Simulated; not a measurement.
**MoF3: a relaxation**

Aim: relax the cell and atoms of MoF3.

Computed with an electronic-structure code (DFT PBEsol, scalar-relativistic, plane waves, PAW, unless a step's input says otherwise).

1 further run of the same task is left out (set aside as unsound or not needed).

## (1) The structure to begin with

Symmetry: Pm-3m, No. 221, cubic system. The conventional cell has a = 3.899 Å, b = 3.899 Å, c = 3.899 Å, α = 90.00°, β = 90.00°, γ = 90.00°. Mo (site symmetry m-3m) has 6 F at 1.95 Å as nearest neighbours. F (site symmetry 4/mmm) has 2 Mo at 1.95 Å as nearest neighbours.

Coordinates:

```cif
data_structure
_symmetry_space_group_name_H-M 'P 1'
_symmetry_Int_Tables_number 1
_cell_length_a 3.8985
_cell_length_b 3.8985
_cell_length_c 3.8985
_cell_angle_alpha 90.000
_cell_angle_beta 90.000
_cell_angle_gamma 90.000
_cell_volume 59.25
loop_
_atom_site_label
_atom_site_type_symbol
_atom_site_fract_x
_atom_site_fract_y
_atom_site_fract_z
_atom_site_occupancy
Mo1 Mo 0.00000 0.00000 0.00000 1
F1 F 0.50000 0.00000 0.00000 1
F2 F 0.00000 0.50000 0.00000 1
F3 F 0.00000 0.00000 0.50000 1
```

Source of the structure: the Crystallography Open Database.

## (2) Probe: one point at the start

input.yaml

```yaml
crystal:
  lattice:
    - [3.8985, 0.0, 0.0]
    - [0.0, 3.8985, 0.0]
    - [0.0, 0.0, 3.8985]
  atoms:
    - { symbol: Mo, position: [0.0, 0.0, 0.0], spin: 1.0 }
    - { symbol: F, position: [0.5, 0.0, 0.0] }
    - { symbol: F, position: [0.0, 0.5, 0.0] }
    - { symbol: F, position: [0.0, 0.0, 0.5] }
basis:
  ecutwfc: 420
kpoints:
  mp_grid: { grid: [6, 6, 6] }
hamiltonian:
  xc: pbesol
scf:
  occupations: { method: gaussian, width: 0.1 }
  lower_state_search: "off"
output:
  forces: true
  stress: true
  eigenvalues: true
  populations: true
magnetization:
  spin_polarized: true
```

The program printed, cut to the lines that bear on the results:

```text
Warning: RAYON_NUM_THREADS=1 ignored (pool sized by the plan → 1); use --threads N
[...]
Pseudopotentials: kind: paw
Pseudopotential: Mo, paw, valence charge 14, recommended cutoff 420 eV (normal), Mo.paw
Pseudopotential: F, paw, valence charge 7, recommended cutoff 420 eV (normal), F.paw
Functional definition: PBEsol
[...]
Crystal: 4 atoms, lattice volume = 59.251 Å³
Basis set: ecut = 420 eV, 1189 PW (Γ), exchange–correlation on 54×54×54 points (8 copies of the dense FFT grid, shifted against one another)
Bands: 22, of which v1, the nominal top of the filled ones, is band 18 counted from 1 (17 counted from 0)
Symmetry: 48 space group operations
Space group: Pm-3m (ITA 221), of the structure as read, at distance tolerance 3.9e-5 Å
Magnetic group: BNS 221.92 (UNI 1594), of the structure as read, at distance tolerance 3.9e-5 Å
k-points: 20 of 216
[...]
Starting moments: Σ|m| = 1 μB on 1 of 4 sites
[...]
SCF iter   1: F=—  HF=-7298.972958 eV  |F-HF|=—  |Δ(HF+E_count)|=         —  Δρ=4.72e-2 (↑3.95e-2 ↓4.72e-2)  dr2=3.19e0  dr2_m=1.03e-1  M=0.969 μB ∫|m|=0.979 μB  β_m=0.30  ethr=3.10e-3  ⟨swp⟩=6.0  Hψ=3934  notcnv=0
[...]
spin-set hold released at iteration 7 (site moments contracting): the magnetisation degrees of freedom join the quasi-Newton model from the next iteration; the mixer history was flushed
[...]
SCF iter  43: F=-7298.346728 eV  HF=-7298.346728 eV  |F-HF|=1.09e-8  |Δ(HF+E_count)|=  2.73e-12  Δρ=3.78e-6 (↑3.78e-6 ↓3.19e-6)  dr2=1.27e-8  dr2_m=2.94e-10  M=2.139 μB ∫|m|=2.154 μB  ethr=3.64e-11  ⟨swp⟩=1.9  Hψ=2890  notcnv=0
[...]
SCF converged after 43 iterations
Magnetization: 2.1386 μB (18.5693 up, 16.4307 down)
Absolute magnetization: 2.1564 μB (∫|ρ↑−ρ↓|, with the PAW one-centre terms)
Spin contamination: 0.0027 ħ² per cell (⟨S²⟩ above its minimum at these occupations)
Per-site moments (μB) at R_I (Å): [(1.0852119805427944, 0.804065625), (0.07646802312241904, 0.804065625), (0.07646802312241902, 0.804065625), (0.07646802312241924, 0.804065625)]
Free energy (F): -7298.346728 eV
[...]
E sigma→0 (E₀):  -7298.344315 eV
Entropy (-TS):   -0.004825 eV (-1.206 meV/atom)
Fermi energy:    8.046687 eV
[...]
--- Forces (eV/Å), atoms counted from 1 ---
  atom   1  Mo     0.00000000    -0.00000000    -0.00000000
  atom   2  F      0.00000000    -0.00000000     0.00000000
  atom   3  F      0.00000000    -0.00000000    -0.00000000
  atom   4  F      0.00000000    -0.00000000    -0.00000000
[...]
--- Stress (GPa, compression-positive) ---
       15.553470       0.000000       0.000000
        0.000000      15.553470       0.000000
        0.000000       0.000000      15.553470
  P = ⅓ Tr σ = 15.5535 GPa (155.535 kbar)
--- Band table (eV; the first three rows and the last of 40) ---
[... band rows left out ...]
[...]
--- Löwdin populations: 4 sites ---
  site symbol       q [e]    m [muB]
     0     Mo     12.6821     1.8518
     1      F      7.3951     0.0788
     2      F      7.3951     0.0788
     3      F      7.3951     0.0788
  spilling = 0.003786 (of n_electrons = 35.000000)
```

Run time: 26 s. Hardware: 1 thread of an Arm CPU, shared host; peak memory 0.37 GiB.

Per atom:

```
atom  moment in the atom's sphere (μB)  Löwdin electrons
 Mo1                              1.09             12.68
  F2                              0.08              7.40
  F3                              0.08              7.40
  F4                              0.08              7.40
```

From the probe: pressure 15.6 GPa, largest force 0.00 eV/Å, gap on this mesh none (metal). Stress or forces are large, so a loose relaxation on a coarse mesh comes first.

## (3) Coarse relaxation

Changes to input.yaml since step 2:

```diff
@@ -6,3 +6,3 @@
   atoms:
-    - { symbol: Mo, position: [0.0, 0.0, 0.0], spin: 1.0 }
+    - { symbol: Mo, position: [0.0, 0.0, 0.0], spin: 1.19 }
     - { symbol: F, position: [0.5, 0.0, 0.0] }
@@ -18,3 +18,2 @@
   occupations: { method: gaussian, width: 0.1 }
-  lower_state_search: "off"
 output:
@@ -26 +25,6 @@
   spin_polarized: true
+relax:
+  adjacent_minimum: "off"
+  f_tol: 0.05
+  max_steps: 80
+  cell: { stress_tol: 0.5 }
```

The program printed:

```text
Warning: RAYON_NUM_THREADS=1 ignored (pool sized by the plan → 1); use --threads N
Engine: dft, aarch64-unknown-linux-gnu
Pseudopotentials: kind: paw
Pseudopotential: Mo, paw, valence charge 14, recommended cutoff 420 eV (normal), Mo.paw
Pseudopotential: F, paw, valence charge 7, recommended cutoff 420 eV (normal), F.paw
Functional definition: PBEsol
  exchange = pbesol_x
  correlation = pbesol_c
Crystal: 4 atoms, lattice volume = 59.251 Å³
Basis set: ecut = 420 eV, 1189 PW (Γ), exchange–correlation on 54×54×54 points (8 copies of the dense FFT grid, shifted against one another)
Bands: 23, of which v1, the nominal top of the filled ones, is band 18 counted from 1 (17 counted from 0)
Symmetry: 48 space group operations
Space group: Pm-3m (ITA 221), of the structure as read, at distance tolerance 3.9e-5 Å
Magnetic group: BNS 221.92 (UNI 1594), of the structure as read, at distance tolerance 3.9e-5 Å
k-points: 20 of 216
Non-local potential: Mo, projectors of the file, l = 0: 3, l = 1: 2, l = 2: 2, l = 3: 1
Non-local potential: F, projectors of the file, l = 0: 2, l = 1: 2, l = 2: 1
PAW form: soft (Blöchl's): semilocal exchange-correlation on the pseudo side does not see the compensation charge
PAW frozen core: Mo, regenerated for the run's functional, and the local potential with it (the file was generated under x = pbe(κ = 0.804, μ = 0.2195149727645171), c = pbe(β = 0.06672455060314922))
PAW frozen core: F, regenerated for the run's functional, and the local potential with it (the file was generated under x = pbe(κ = 0.804, μ = 0.2195149727645171), c = pbe(β = 0.06672455060314922))
PAW one-centre angular grid: Mo, 590 points (default); XC on 64 Gauss nodes
PAW one-centre angular grid: F, 110 points (default); XC on 64 Gauss nodes
Initial density: superposition of atomic densities (chi_scale 0.1, normalization cell, long waves kept (reshape's long-wave potential 0.01 eV rms))
Starting moments: Σ|m| = 1.19 μB on 1 of 4 sites
Initial wavefunctions: pseudopotential atomic-orbital guess
Functional: x = pbesol(κ = 0.804, μ = 0.12345679012345678), c = pbesol(β = 0.046)
SCF iter   1: F=—  HF=-7299.007078 eV  |F-HF|=—  |Δ(HF+E_count)|=         —  Δρ=4.49e-2 (↑4.49e-2 ↓3.59e-2)  dr2=2.69e0  dr2_m=7.03e-2  M=1.202 μB ∫|m|=1.211 μB  β_m=0.30  ethr=3.10e-3  ⟨swp⟩=5.9  Hψ=4139  notcnv=0
Mixer restart at iter 1: flushing history
preconditioner: auto → none  [metal: Δε(μ)=0.005 eV  Ē_g=14.317 eV  σ=0.100 eV  W_gap=0.03  n_scr=18 (ndim 8)  ℏωp=25.1 eV  f_vac=0.219  D(μ)=3.71/eV (n_scr^D=32)  sad-step TF]
SCF iter   2: F=—  HF=-7298.566115 eV  |F-HF|=—  |Δ(HF+E_count)|=   4.41e-1  Δρ=2.87e-2 (↑2.87e-2 ↓1.86e-2)  dr2=1.02e0  dr2_m=4.19e-2  M=1.248 μB ∫|m|=1.255 μB  β_m=0.50  ethr=3.10e-3  ⟨swp⟩=2.2  Hψ=1541  notcnv=0  defer=22
SCF iter   3: F=—  HF=-7298.298404 eV  |F-HF|=—  |Δ(HF+E_count)|=   2.68e-1  Δρ=7.57e-3 (↑7.57e-3 ↓5.42e-3)  dr2=3.69e-2  dr2_m=8.64e-3  M=1.356 μB ∫|m|=1.361 μB  β_m=0.54  ethr=2.92e-3  ⟨swp⟩=2.5  Hψ=1836  notcnv=0  defer=21
SCF iter   4: F=—  HF=-7298.333283 eV  |F-HF|=—  |Δ(HF+E_count)|=         —  Δρ=5.30e-3 (↑5.30e-3 ↓4.88e-3)  dr2=4.61e-3  dr2_m=1.29e-2  M=1.514 μB ∫|m|=1.522 μB  β_m=0.54  ethr=1.05e-4  ⟨swp⟩=2.7  Hψ=1731  notcnv=0  defer=19
Mixer restart at iter 4: flushing history
SCF iter   5: F=—  HF=-7298.337954 eV  |F-HF|=—  |Δ(HF+E_count)|=   4.67e-3  Δρ=2.94e-3 (↑2.94e-3 ↓2.71e-3)  dr2=7.70e-4  dr2_m=3.96e-3  M=1.530 μB ∫|m|=1.539 μB  β_m=0.75  ethr=1.32e-5  ⟨swp⟩=2.0  Hψ=1666  notcnv=0  defer=19
SCF iter   6: F=—  HF=-7298.341113 eV  |F-HF|=—  |Δ(HF+E_count)|=   3.16e-3  Δρ=2.38e-3 (↑2.08e-3 ↓2.38e-3)  dr2=5.13e-3  dr2_m=1.00e-3  M=1.584 μB ∫|m|=1.594 μB  β_m=0.60  ethr=2.20e-6  ⟨swp⟩=2.0  Hψ=1783  notcnv=0  defer=19
SCF iter   7: F=—  HF=-7298.339825 eV  |F-HF|=—  |Δ(HF+E_count)|=   1.29e-3  Δρ=6.89e-4 (↑6.89e-4 ↓6.65e-4)  dr2=3.20e-5  dr2_m=2.40e-4  M=1.600 μB ∫|m|=1.611 μB  β_m=0.80  ethr=2.20e-6  ⟨swp⟩=2.0  Hψ=1623  notcnv=0  defer=19
SCF iter   8: F=—  HF=-7298.340101 eV  |F-HF|=—  |Δ(HF+E_count)|=   2.75e-4  Δρ=7.39e-4 (↑6.86e-4 ↓7.39e-4)  dr2=1.24e-5  dr2_m=2.70e-4  M=1.691 μB ∫|m|=1.703 μB  β_m=0.18  ethr=9.14e-8  ⟨swp⟩=2.9  Hψ=2115  notcnv=0  defer=19
SCF iter   9: F=—  HF=-7298.341936 eV  |F-HF|=—  |Δ(HF+E_count)|=   1.83e-3  Δρ=2.70e-3 (↑2.70e-3 ↓2.66e-3)  dr2=1.49e-4  dr2_m=3.82e-3  M=1.828 μB ∫|m|=1.840 μB  β_m=0.50  ethr=3.54e-8  ⟨swp⟩=2.9  Hψ=1793  notcnv=0  defer=19  recentre
SCF iter  10: F=-7298.341199 eV  HF=-7298.342393 eV  |F-HF|=1.19e-3  |Δ(HF+E_count)|=   4.57e-4  Δρ=3.16e-3 (↑3.16e-3 ↓3.09e-3)  dr2=4.94e-5  dr2_m=5.28e-3  M=1.871 μB ∫|m|=1.883 μB  β_m=0.14  ethr=3.54e-8  ⟨swp⟩=2.0  Hψ=1650  notcnv=0  defer=19
SCF iter  11: F=-7298.344842 eV  HF=-7298.347086 eV  |F-HF|=2.24e-3  |Δ(HF+E_count)|=   4.69e-3  Δρ=4.37e-3 (↑4.37e-3 ↓4.27e-3)  dr2=1.21e-4  dr2_m=1.01e-2  M=2.042 μB ∫|m|=2.054 μB  β_m=0.24  ethr=3.54e-8  ⟨swp⟩=3.0  Hψ=2287  notcnv=0  defer=19
SCF iter  12: F=-7298.346625 eV  HF=-7298.346739 eV  |F-HF|=1.14e-4  |Δ(HF+E_count)|=   3.47e-4  Δρ=8.94e-4 (↑8.94e-4 ↓8.22e-4)  dr2=9.88e-5  dr2_m=3.59e-4  M=2.128 μB ∫|m|=2.143 μB  β_m=0.22  ethr=3.54e-8  ⟨swp⟩=3.2  Hψ=2349  notcnv=0  defer=19
SCF iter  13: F=-7298.343639 eV  HF=-7298.346392 eV  |F-HF|=2.75e-3  |Δ(HF+E_count)|=   3.47e-4  Δρ=4.61e-3 (↑4.61e-3 ↓4.54e-3)  dr2=2.97e-4  dr2_m=1.13e-2  M=1.997 μB ∫|m|=2.010 μB  β_m=0.51  ethr=3.54e-8  ⟨swp⟩=3.2  Hψ=2379  notcnv=0  defer=19  recentre
SCF iter  14: F=-7298.346241 eV  HF=-7298.347260 eV  |F-HF|=1.02e-3  |Δ(HF+E_count)|=   8.68e-4  Δρ=2.82e-3 (↑2.82e-3 ↓2.78e-3)  dr2=1.56e-4  dr2_m=4.21e-3  M=2.104 μB ∫|m|=2.117 μB  β_m=0.51  ethr=3.54e-8  ⟨swp⟩=3.0  Hψ=2501  notcnv=0  defer=18  recentre
SCF iter  15: F=-7298.346685 eV  HF=-7298.346847 eV  |F-HF|=1.62e-4  |Δ(HF+E_count)|=   4.13e-4  Δρ=1.06e-3 (↑1.06e-3 ↓1.04e-3)  dr2=2.29e-5  dr2_m=5.93e-4  M=2.146 μB ∫|m|=2.162 μB  β_m=0.69  ethr=3.54e-8  ⟨swp⟩=3.1  Hψ=2339  notcnv=0  defer=20
SCF iter  16: F=-7298.346725 eV  HF=-7298.346738 eV  |F-HF|=1.29e-5  |Δ(HF+E_count)|=   1.10e-4  Δρ=2.97e-4 (↑2.97e-4 ↓2.86e-4)  dr2=2.15e-6  dr2_m=4.52e-5  M=2.141 μB ∫|m|=2.156 μB  β_m=0.85  ethr=3.54e-8  ⟨swp⟩=2.1  Hψ=1641  notcnv=0  defer=19
SCF iter  17: F=-7298.346728 eV  HF=-7298.346729 eV  |F-HF|=6.42e-7  |Δ(HF+E_count)|=   9.00e-6  Δρ=5.91e-5 (↑5.64e-5 ↓5.91e-5)  dr2=2.17e-7  dr2_m=1.75e-6  M=2.139 μB ∫|m|=2.154 μB  β_m=0.75  ethr=6.13e-9  ⟨swp⟩=2.0  Hψ=1632  notcnv=0  defer=19
SCF iter  18: F=-7298.346728 eV  HF=-7298.346728 eV  |F-HF|=6.19e-9  |Δ(HF+E_count)|=   4.14e-7  Δρ=4.37e-6 (↑3.20e-6 ↓4.37e-6)  dr2=5.58e-9  dr2_m=6.83e-9  M=2.139 μB ∫|m|=2.154 μB  β_m=0.66  ethr=6.21e-10  ⟨swp⟩=2.1  Hψ=1629  notcnv=0  defer=19
SCF iter  19: F=-7298.346728 eV  HF=-7298.346728 eV  |F-HF|=8.37e-11  |Δ(HF+E_count)|=   2.80e-9  Δρ=1.27e-6 (↑1.27e-6 ↓5.79e-7)  dr2=2.64e-10  dr2_m=4.10e-10  M=2.139 μB ∫|m|=2.154 μB  ethr=1.59e-11  ⟨swp⟩=4.0  Hψ=3121  notcnv=0
at 3 of the mixer's solves, the last at iteration 11, it left a direction of its history that read negative out of its fit and stepped the other way along it
SCF 1 converged in 19 iterations: F = -7298.346728 eV  dr2 = 2.64e-10
relax step   1: F+E_penalty+E_count = -7298.34672820 eV  Δ(F+E_penalty+E_count) = +0.000e0 eV  max|allowed force component| = 8.152e-29 eV/Å  Δτ_max = 0.0000 Å  P = +15.553 GPa  Ω = 59.251 Å³  (19 SCF iters, dr2 threshold 1.00e-7 eV, accepted)
[... 16 lines left out ...]
relax step   2: F+E_penalty+E_count = -7298.65083155 eV  Δ(F+E_penalty+E_count) = -3.041e-1 eV  max|allowed force component| = 3.478e-30 eV/Å  Δτ_max = 0.0000 Å  P = +5.270 GPa  Ω = 64.232 Å³  energy of the carried Pulay correction = -1.879e-2 eV  (7 SCF iters, dr2 threshold 4.00e-7 eV, accepted)
[... 13 lines left out ...]
relax step   3: F+E_penalty+E_count = -7298.68353216 eV  Δ(F+E_penalty+E_count) = -3.270e-2 eV  max|allowed force component| = 3.031e-29 eV/Å  Δτ_max = 0.0000 Å  P = -0.406 GPa  Ω = 67.121 Å³  energy of the carried Pulay correction = -2.902e-2 eV  (7 SCF iters, dr2 threshold 4.00e-7 eV, accepted)
[... 13 lines left out ...]
relax step   4: F+E_penalty+E_count = -7298.74968237 eV  Δ(F+E_penalty+E_count) = -6.615e-2 eV  max|allowed force component| = 2.702e-29 eV/Å  Δτ_max = 0.0000 Å  P = +1.305 GPa  Ω = 67.121 Å³  stress off target by 1.31e0 GPa  SCF on the basis re-selected at this cell (its energy is not comparable with the rows above)  (7 SCF iters)
[... 13 lines left out ...]
relax step   5: F+E_penalty+E_count = -7298.75031567 eV  Δ(F+E_penalty+E_count) = -6.333e-4 eV  max|allowed force component| = 5.341e-30 eV/Å  Δτ_max = 0.0000 Å  P = +0.187 GPa  Ω = 67.816 Å³  energy of the carried Pulay correction = -2.592e-3 eV  (7 SCF iters, dr2 threshold 4.00e-7 eV, accepted)
[... 10 lines left out ...]
relax step   6: F+E_penalty+E_count = -7298.75293994 eV  Δ(F+E_penalty+E_count) = -2.624e-3 eV  max|allowed force component| = 4.552e-30 eV/Å  Δτ_max = 0.0000 Å  P = +0.208 GPa  Ω = 67.816 Å³  stress off target by 2.08e-1 GPa  SCF on the basis re-selected at this cell (its energy is not comparable with the rows above)  (5 SCF iters)
basis re-selected at this cell: Δ(F+E_penalty+E_count) = -2.624e-3 eV, ΔP = +0.020 GPa vs the last step (what re-selecting the basis moved, of the pressure what is left beyond the Pulay correction that the steps carried, after the strain that the cell walked since its last selection, with what the two solves' SCF thresholds leave and, on support functions, any second-order correction that the steps lacked; it is no measure of the basis error at this ecutwfc). This SCF's stress stands 2.08e-1 GPa from its target on what of the cell is left free (relax.cell.stress_tol is 5.00e-1 GPa) and its largest allowed force component is 4.55e-30 eV/Å (relax.f_tol is 5.00e-2 eV/Å): within both
SCF converged after 5 iterations
an eigenvalue changed by more than its tolerance at an iteration that met the thresholds in force, so the SCF went on 1 time: the last check found none over its tolerance
Magnetization: 2.9905 μB (18.9952 up, 16.0048 down)
Absolute magnetization: 3.0280 μB (∫|ρ↑−ρ↓|, with the PAW one-centre terms)
Spin contamination: 0.0042 ħ² per cell (⟨S²⟩ above its minimum at these occupations)
Per-site moments (μB) at R_I (Å): [(1.6597195774660394, 0.8410821199089941), (0.08648133966843097, 0.8410821199089941), (0.08648133966843136, 0.8410821199089941), (0.08648133966843105, 0.8410821199089941)]
Free energy (F): -7298.752940 eV
Harris-Foulkes:  -7298.752940 eV  (|F-HF|=5.36e-10)
Internal energy: -7298.751469 eV  (E = F + TS)
E sigma→0 (E₀):  -7298.752205 eV
Entropy (-TS):   -0.001471 eV (-0.368 meV/atom)
Fermi energy:    5.986394 eV
--- Per-component energies (eV) ---
  E_band       = -419.483521
  E_kinetic    = 1055.732292
  E_local      = -3954.430917  (includes V_loc(G=0)·N_el)
  E_nonlocal   = 370.081002
  E_hartree    = 1490.101194
  E_xc         = -414.115363
  E_vxc        = -527.078423  (∫ρ·V_xc dr)
  E_paw        = -3726.292646  (= ΣΔE_a)
  E_vpaw       = -343.995903  (= ΣTr[D̂ρ^β])
  E_aug_tail   = 0.006248  (compensation charges beyond the density's cutoff)
  E_ewald      = -2120.169907
  E_core_change = 0.336627  (= ΣΔE_core)
  E_smearing   = -0.001471  (= −TS)
  E_closure    = 0.000000  (closes the sum)
  Σ components = -7298.752940   (vs F -7298.752940, Δ=0.00e0)
--- Forces (eV/Å), atoms counted from 1 ---
  atom   1  Mo     0.00000000    -0.00000000     0.00000000
  atom   2  F      0.00000000    -0.00000000     0.00000000
  atom   3  F      0.00000000    -0.00000000     0.00000000
  atom   4  F     -0.00000000    -0.00000000     0.00000000
  max |Σ_I F_I| component: 7.03e-30 eV/Å
--- Stress (GPa, compression-positive) ---
        0.207860       0.000000       0.000000
        0.000000       0.207860      -0.000000
        0.000000      -0.000000       0.207860
  P = ⅓ Tr σ = 0.2079 GPa (2.079 kbar)
--- Band table (eV; the first three rows and the last of 40) ---
  k-point 0 ↑: bands = ["-57.2298", "-31.4594", "-31.4594", "-31.4594", "-19.7342", "-19.4918", "-19.4918", "-1.6713", "-1.6713", "-1.6713", "-0.3670", "-0.3670", "-0.3670", "-0.2928", "-0.2928", "-0.2928", "3.7131", "3.7131", "3.7131", "6.1551", "6.1551", "7.8961", "15.8525"]
  k-point 1 ↑: bands = ["-57.2295", "-31.4851", "-31.4589", "-31.4589", "-19.6921", "-19.4908", "-19.4030", "-2.1828", "-1.6506", "-1.6506", "-0.5986", "-0.5498", "-0.5498", "-0.3277", "-0.3277", "-0.3184", "3.7203", "4.0601", "4.0601", "6.1612", "6.8002", "8.3250", "14.4716"]
  k-point 2 ↑: bands = ["-57.2289", "-31.5357", "-31.4579", "-31.4579", "-19.6566", "-19.4886", "-19.1680", "-3.1965", "-1.5852", "-1.5852", "-0.9433", "-0.9433", "-0.8208", "-0.3702", "-0.3269", "-0.3269", "3.7349", "4.7041", "4.7041", "6.1729", "7.6409", "9.5884", "12.7551"]
  k-point 19 ↓: bands = ["-55.5169", "-29.7314", "-29.7314", "-29.7314", "-18.8224", "-18.8224", "-18.8224", "-3.4070", "-3.4070", "-3.1391", "-1.7764", "-1.7764", "-1.7764", "0.4847", "0.4847", "0.4847", "8.0634", "8.0634", "8.0634", "11.1447", "11.1447", "12.6056", "15.3187"]
--- Relaxed structure (4 steps of the walk, 4 accepted, 2 SCFs on fresh bases) ---
  F+E_penalty+E_count = -7298.75293994 eV   max|allowed force component| = 4.552e-30 eV/Å   (the final SCF, on the basis selected at the relaxed cell)
  cell:  # Å, volume = 67.8162 Å³
    - [4.077973914710275, 1.5086451231033349e-33, 1.2839532962581572e-34]
    - [1.6370404527291505e-33, 4.077973914710275, 1.9259299443872356e-34]
    - [1.2839532962581572e-34, 1.9259299443872356e-34, 4.077973914710275]
  atoms:
    - { symbol: Mo, position: [-1.3173818609810823e-34, 1.8114000588478326e-34, 4.940181978676891e-35] }
    - { symbol: F, position: [0.5, -2.79943645458407e-34, 4.940181978677592e-35] }
    - { symbol: F, position: [1.3173818609807265e-34, 0.5, 4.940181978677031e-35] }
    - { symbol: F, position: [3.952145582942286e-34, 1.8114000588491698e-34, 0.5] }
--- Löwdin populations: 4 sites ---
  site symbol       q [e]    m [muB]
     0     Mo     12.4773     2.6367
     1      F      7.4545     0.0921
     2      F      7.4545     0.0921
     3      F      7.4545     0.0921
  spilling = 0.004552 (of n_electrons = 35.000000)
```

Wall time 28 s (1 thread of an Arm CPU, shared host); peak memory 0.35 GiB.

The steps of the relaxation:

```csv
step,E - E(step 1) (eV/cell),largest force component (eV/Å),pressure (GPa),volume (Å³)
1,0.0000,0.0000,15.55,59.25
2,-0.3041,0.0000,5.27,64.23
3,-0.3368,0.0000,-0.41,67.12
4,-0.4030,0.0000,1.31,67.12
5,-0.4036,0.0000,0.19,67.82
6,-0.4062,0.0000,0.21,67.82
```

Step 1 is the start. Steps 4, 6 each repeat the geometry before them on a plane-wave basis chosen anew, so the energy can jump there without any move.

|  | before | after | change |
| --- | --- | --- | --- |
| a (Å) | 3.898 | 4.078 | +4.6 % |
| b (Å) | 3.898 | 4.078 | +4.6 % |
| c (Å) | 3.898 | 4.078 | +4.6 % |
| volume (Å³/atom) | 14.81 | 16.95 | +14.5 % |
| shortest distance (Å) | 1.949 | 2.039 | +4.6 % |
| space group (0.01 Å) | Pm-3m | Pm-3m | same |

The run keeps the 48 symmetry operations of the start, so it could not have lowered the symmetry.

By site:

| atom | moment in the atom's sphere (μB) | Löwdin electrons |
| --- | --- | --- |
| Mo1 | 1.66 | 12.48 |
| F2 | 0.09 | 7.45 |
| F3 | 0.09 | 7.45 |
| F4 | 0.09 | 7.45 |

The Löwdin counts miss 0.16 of the 35 electrons, which the atomic orbitals do not span, so they are no charges.

[end of part 1 of 2]
